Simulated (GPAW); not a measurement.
Set up this calculation in GPAW 26.7.0, as an ASE script.

- Task: band structure
- Functional: PBEsol
- Potentials or basis: PAW data sets generated in the run's folder for this functional
- Cutoff: 800 eV
- Basis: pw
- k mesh: 8 × 8 × 6
- Occupations: fermi-dirac, width 0.05 eV
- Spin: collinear spin, ferromagnetic start
- Starting moments: [3.0, 0.0, 0.0] μB
- Hubbard terms: Cr d U = 3 eV
- Maxiter: 150
- Band path: GMKGALHA,LM,KH
- Band points: 60

CrB2:

```
CELL_PARAMETERS angstrom
2.97000 0.00000 0.00000
-1.48500 2.57210 0.00000
0.00000 0.00000 3.07000
ATOMIC_POSITIONS crystal
Cr 0.00000 0.00000 0.00000
B 0.66667 0.33333 0.50000
B 0.33333 0.66667 0.50000
```

These files were run (other wordings do the same):

run.py

```python
from ase import Atoms
from ase.dft.bandgap import bandgap
from ase.io import write
from ase.units import GPa
from gpaw import GPAW, PW, setup_paths

setup_paths.insert(0, '.')

atoms = Atoms(['Cr', 'B', 'B'],
              cell=[[2.97, 0.0, 0.0],
                    [-1.485, 2.5720954492, 0.0],
                    [0.0, 0.0, 3.07]],
              scaled_positions=[[0.0, 0.0, 0.0],
                                [0.6666666667, 0.3333333333, 0.5],
                                [0.3333333333, 0.6666666667, 0.5]],
              pbc=True)
atoms.set_initial_magnetic_moments([3.0, 0.0, 0.0])

calc = GPAW(mode=PW(800),
            xc='PBEsol',
            kpts={'size': (8, 8, 6), 'gamma': True},
            occupations={'name': 'fermi-dirac', 'width': 0.05},
            setups={'Cr': ':d,3.0'},
            nbands=16,
            convergence={'density': 1e-05, 'energy': 1e-05},
            maxiter=150,
            txt='gpaw.txt')
atoms.calc = calc
energy = atoms.get_potential_energy()
forces = atoms.get_forces()
stress = atoms.get_stress()
calc.write('gs.gpw')
write('result.traj', atoms)
print(f'Energy: {energy:.6f} eV')
print('Forces (eV/A):')
print(forces.round(4))
print('Stress (GPa):', (stress / GPa).round(3))
print('Moments:', calc.get_magnetic_moments().round(3))
print('Fermi level:', round(calc.get_fermi_level(), 4), 'eV')
print(f'Gap: {bandgap(calc)[0]:.4f} eV, direct: {bandgap(calc, direct=True)[0]:.4f} eV')

path = atoms.cell.bandpath('GMKGALHA,LM,KH', npoints=60, eps=1e-4)
bs_calc = calc.fixed_density(kpts=path, symmetry='off', nbands=25,
                             convergence={'bands': 'CBM+6.0', 'eigenstates': 1e-6}, txt='bands.txt')
bs = bs_calc.band_structure()
bs.write('bs.json')
print(f'Gap on the path: {bandgap(bs_calc)[0]:.4f} eV')
```

Potentials or basis: PAW data sets generated in the run's folder for this functional, pw.

Command:

```console
$ gpaw-setup -f PBEsol B Cr
$ OMP_NUM_THREADS=1 python run.py
```

Results of the run:

```json
{
  "Pressure": "11.0 GPa",
  "Band gap along the path": "none (metal or under the smearing width)",
  "Net moment": "2.47 μB per cell",
  "Site moments": "Cr +2.61; B -0.05 μB"
}
```

Caveat: a cell with one magnetic atom can't hold antiferromagnetic order, which such compounds often take; the U is typed as a test and isn't derived for this compound.

It took 65 s on 1 thread of Arm Neoverse V1, with other jobs on the host, peak memory 0.28 GiB.
